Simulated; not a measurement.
# SbPd: one input, then a changed one

The cell comes from COD entry 9008907, which wasn't checked; take it as a given geometry. It is an old determination, and later ones may differ.

First run: DFT, PBE, PAW with the program's default frozen-core files, scalar-relativistic.

Command: `dft run input.yaml --threads 1 --pin off --max-ram 4096MiB --backend cpu --events-out ev --progress --plain --runs-dir out` The run took 32 s on 1 thread of Intel(R) Xeon(R) 6975P-C (Granite Rapids), on a shared host, peak memory 0.56 GiB.

```yaml
crystal:
  lattice:
    - [4.0699985306, 0.0, 0.0]
    - [-2.0349992653, 3.5247221209, 0.0]
    - [0.0, 0.0, 5.582]
  atoms:
    - { symbol: Sb, position: [0.3333333333, 0.6666666667, 0.25] }
    - { symbol: Sb, position: [0.6666666667, 0.3333333333, 0.75] }
    - { symbol: Pd, position: [0.0, 0.0, 0.0] }
    - { symbol: Pd, position: [0.0, 0.0, 0.5] }
kpoints:
  mp_grid: { grid: [9, 9, 6] }
  band_path:
    path:
      - [0.0, 0.0, 0.0]
      - [0.5, 0.0, 0.0]
      - [0.3333333333, 0.3333333333, 0.0]
      - [0.0, 0.0, 0.0]
      - [0.0, 0.0, 0.5]
      - [0.5, 0.0, 0.5]
      - [0.3333333333, 0.3333333333, 0.5]
      - [0.0, 0.0, 0.5]
      - [0.5, 0.0, 0.5]
    npoints: 14
scf:
  occupations: { method: fermi_dirac, width: 0.05 }
hamiltonian:
  xc: pbe
  pseudopotentials: { kind: paw }
output:
  forces: true
  stress: true
  eigenvalues: true
  efg: { contact_densities: true }
  populations: true
  bader: true
  dos: { projected: true, de: 0.2, e_range: [-14, 8] }
  write_density: true
  write_potential: true
  elf: true
  volumetric_format: npy
```

Result: converged; pressure 6.50 GPa; no gap on the k mesh; 6 SCF iterations.

Spin polarisation is left out, and whether a magnetic state lies lower isn't shown here.

Spin–orbit coupling is left out, though it moves levels of the heavy atoms by tenths of an eV or more.

The input is then changed:

```diff
@@ -24,8 +24,9 @@
     npoints: 14
 scf:
-  occupations: { method: fermi_dirac, width: 0.05 }
+  occupations: { method: cold, width: 0.1 }
 hamiltonian:
   xc: pbe
   pseudopotentials: { kind: paw }
+  hubbard: { sites: [{ species: Pd, l: d, u_eff: 2.0 }], double_counting: fll }
 output:
   forces: true
@@ -34,6 +35,4 @@
   efg: { contact_densities: true }
   populations: true
-  bader: true
-  dos: { projected: true, de: 0.2, e_range: [-14, 8] }
   write_density: true
   write_potential: true
```

Predict the outcome of the changed run.

It converged; pressure 6.58 GPa; no gap on the k mesh; 9 SCF iterations.

The results part of its log:

```
SCF 1 converged in 9 iterations: F = -26915.149094 eV  dr2 = 2.08e-8
  greatest PAW one-centre occupation: 0.999 electrons in one spin orbital (limit 2), on the Pd atom at site 3 (counted from 0), in its partial waves of l = 0
NSCF: frozen V_eff on 113 k-points
SCF converged after 9 iterations
Stability not checked: this state was not tested for a lower state beside it, because cold or Methfessel-Paxton smearing, or corrected tetrahedra, fill the levels in a way that the test cannot read (fill_not_monotonic; see scf.lower_state_search)
Free energy (F): -26915.149094 eV
Harris-Foulkes:  -26915.149094 eV  (|F-HF|=8.22e-10)
Internal energy: -26915.147009 eV  (E = F + TS)
E sigma→0 (E₀):  -26915.148399 eV
Entropy (-TS):   -0.002085 eV (-0.521 meV/atom)
Fermi energy:    15.362980 eV
--- Per-component energies (eV) ---
  E_band       = -649.627256
  E_kinetic    = 1450.692855
  E_local      = -7285.339498  (includes V_loc(G=0)·N_el)
  E_nonlocal   = 1161.806327
  E_hartree    = 3158.009774
  E_xc         = -617.450491
  E_vxc        = -620.288861  (∫ρ·V_xc dr)
  E_hubbard    = 1.090351  (on-site DFT+U / exact-exchange correction)
  E_vhub       = -16.610908  (the Hubbard potential's part of the band-sum identity)
  E_paw        = -16656.110225  (= ΣΔE_a)
  E_vpaw       = -1655.916737  (= ΣTr[D̂ρ^β])
  E_aug_tail   = 0.000404  (compensation charges beyond the density's cutoff)
  E_ewald      = -8127.846504
  E_smearing   = -0.002085  (= −TS)
  E_closure    = -0.000000  (closes the sum)
  Σ components = -26915.149094   (vs F -26915.149094, Δ=0.00e0)
--- Forces (eV/Å), atoms counted from 1 ---
  atom   1  Sb    -0.00000000     0.00000000     0.00000000
  atom   2  Sb    -0.00000000    -0.00000000     0.00000000
  atom   3  Pd    -0.00000000    -0.00000000    -0.00000000
  atom   4  Pd     0.00000000    -0.00000000     0.00000000
  max |Σ_I F_I| component: 1.85e-17 eV/Å
--- Stress (GPa, compression-positive) ---
        6.743495       0.000000       0.000000
       -0.000000       6.743495       0.000000
        0.000000       0.000000       6.247920
  P = ⅓ Tr σ = 6.5783 GPa (65.783 kbar)
--- PAW observables at the nuclei: V_zz in 10²¹ V/m², potentials from the cell's mean, atoms counted from 1 ---
  atom   1  Sb V_zz =    +5.422462   η = 0.0000   by run symmetry: allowed
            electrostatic potential = -8415.052737 V   contact ρ = 1350088.048652 e/Å³
  atom   2  Sb V_zz =    +5.422462   η = 0.0000   by run symmetry: allowed
            electrostatic potential = -8415.052737 V   contact ρ = 1350088.048652 e/Å³
  atom   3  Pd V_zz =    -4.562584   η = 0.0000   by run symmetry: allowed
            electrostatic potential = -7251.999611 V   contact ρ = 865647.808804 e/Å³
  atom   4  Pd V_zz =    -4.562584   η = 0.0000   by run symmetry: allowed
            electrostatic potential = -7251.999611 V   contact ρ = 865647.808804 e/Å³
--- Band table (eV; the first three rows and the last of 48) ---
  k-point 0: bands = ["-69.0775", "-69.0622", "-34.9161", "-34.8623", "-34.8623", "-34.8433", "-34.8433", "-34.7219", "-13.9297", "-13.9297", "-13.9078", "-13.9058", "-13.9052", "-13.9052", "-13.8983", "-13.8983", "-13.8938", "-13.8938", "3.2982", "6.6826", "9.0609", "9.7770", "9.7770", "9.9949", "10.8507", "10.8507", "11.4639", "11.4639", "12.5238", "12.5238", "14.9853", "16.0904", "16.0904", "18.1292", "18.6052", "18.6052", "18.6510", "21.1941", "21.5212", "21.5212"]
  k-point 1: bands = ["-69.0762", "-69.0630", "-34.9035", "-34.8611", "-34.8611", "-34.8446", "-34.8446", "-34.7353", "-13.9277", "-13.9277", "-13.9077", "-13.9060", "-13.9060", "-13.9059", "-13.8983", "-13.8983", "-13.8949", "-13.8949", "3.4286", "6.1532", "9.6384", "9.8733", "9.8733", "10.1283", "10.9230", "10.9230", "11.3414", "11.3414", "12.3106", "12.3106", "14.7445", "16.3926", "16.3926", "17.4273", "18.5267", "18.5267", "18.9805", "21.5543", "21.5543", "21.6411"]
  k-point 2: bands = ["-69.0729", "-69.0653", "-34.8688", "-34.8576", "-34.8576", "-34.8481", "-34.8481", "-34.7717", "-13.9224", "-13.9224", "-13.9092", "-13.9092", "-13.9073", "-13.9062", "-13.8984", "-13.8984", "-13.8970", "-13.8970", "3.8135", "5.2507", "10.1492", "10.1492", "10.4698", "10.5092", "11.0042", "11.0042", "11.1323", "11.1323", "11.8762", "11.8762", "14.4573", "16.1011", "17.0660", "17.0660", "18.2616", "18.2616", "19.8002", "21.7060", "21.7060", "21.9878"]
  k-point 47: bands = ["-69.0687", "-69.0687", "-34.8551", "-34.8551", "-34.8544", "-34.8544", "-34.8205", "-34.8205", "-13.9201", "-13.9201", "-13.9128", "-13.9128", "-13.8970", "-13.8970", "-13.8950", "-13.8950", "-13.8931", "-13.8931", "5.6186", "5.6186", "9.7055", "9.7055", "10.7968", "10.7968", "10.8243", "10.8243", "11.5423", "11.5423", "11.7850", "11.7850", "12.9192", "12.9192", "13.3382", "13.3382", "19.2757", "19.2757", "21.9759", "21.9759", "22.7222", "22.7222"]
Occupation matrices written to <dir>
--- Löwdin populations: 4 sites ---
  site symbol       q [e]
     0     Sb     15.3940
     1     Sb     15.3940
     2     Pd     17.4042
     3     Pd     17.4042
  spilling = 0.006115 (of n_electrons = 66.000000)
```
